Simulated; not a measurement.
# TiAu: compression at zero temperature

The task here is to estimate one member of a computed series from the others.

Method: DFT r2SCAN, scalar-relativistic, plane waves, PAW.

1 further run of the same task is left out (set aside as unsound or not needed).

### The system as given

The structure is cubic, space group Pm-3m (No. 221). Conventional cell: a = 3.242 Å, b = 3.242 Å, c = 3.242 Å, α = 90.00°, β = 90.00°, γ = 90.00°. Ti (site symmetry m-3m) is surrounded by 8 Au at 2.81 Å. Au (site symmetry m-3m) has 8 Ti at 2.81 Å in its first shell of neighbours.

Structure file:

```
CELL_PARAMETERS angstrom
3.24189 0.00000 0.00000
0.00000 3.24189 0.00000
0.00000 0.00000 3.24189
ATOMIC_POSITIONS crystal
Ti 0.50000 0.50000 0.50000
Au 0.00000 0.00000 0.00000
```

This cell was relaxed beforehand with the same method: volume 17.04 Å³/atom, gap on the mesh none (metal).

The first run:

Input file input.yaml:

```yaml
crystal:
  lattice:
    - [3.2725574239, 0.0, 0.0]
    - [0.0, 3.2725574239, 0.0]
    - [0.0, 0.0, 3.2725574239]
  atoms:
    - { symbol: Ti, position: [0.5, 0.5, 0.5] }
    - { symbol: Au, position: [0.0, 0.0, 0.0] }
basis:
  ecutwfc: 500
kpoints:
  mp_grid: { grid: [14, 14, 14] }
hamiltonian:
  xc: r2scan
scf:
  occupations: { method: gaussian, width: 0.1 }
output:
  forces: true
  stress: true
  eigenvalues: true
relax:
  adjacent_minimum: "off"
  f_tol: 0.008
  max_steps: 50
  cell: { stress_tol: 0.08, p_target: -3.0 }
```

Run with:

```bash
> dft run input.yaml --threads 1 --pin off --max-ram 2560MiB --backend cpu --events-out ev --progress --plain --runs-dir out
```

Among the steps run: -3 GPa; Relaxing at 3 GPa; Relaxing at 8 GPa; 15 GPa; Target pressure 30 GPa; Relaxing at 60 GPa.

One of the session's tables, all rows but one given; the rest of the session is left out.

Lengths are those of the vectors of the cell that was run:

```
P (GPa)  V (Å³/atom)  a (Å)  b (Å)  c (Å)  ΔH (eV/atom)
     -3        17.39  3.264  3.264  3.264        -0.322
      0        17.04  3.242  3.242  3.242         0.000
      3        16.73  3.222  3.222  3.222         0.316
      8        16.27  3.192  3.192  3.192         0.830
     15        15.73  3.157  3.157  3.157         1.529
     30            ?      ?      ?      ?             ?
     60        13.55  3.004  3.004  3.004         5.604
```

Estimate the missing values for P (GPa) = 30.

Worked estimate for «V (Å³/atom)». A straight line through the neighbours (15, 15.73) and (60, 13.55) gives 15.73 + (13.55 − 15.73) × (30 − 15) / (60 − 15) = 15.00; a parabola fitted to 3 rows on both sides gives 14.75.

As computed: V (Å³/atom): 14.82; a (Å): 3.095; b (Å): 3.095; c (Å): 3.095; ΔH (eV/atom): 2.956. In «V (Å³/atom)» the line misses by +0.18 and the parabola by -0.07.

ΔH is E + PV over the energy at zero pressure; a, b and c are the vectors of the computed cell. 

Cost: 7 timed runs behind this (inputs of 2 atoms) took 35 to 49 s of wall time each (median 36 s), on one thread of Arm Neoverse V1. Among them: r2SCAN cell relaxation, 49 s. The hosts were shared, and the program was a development build.
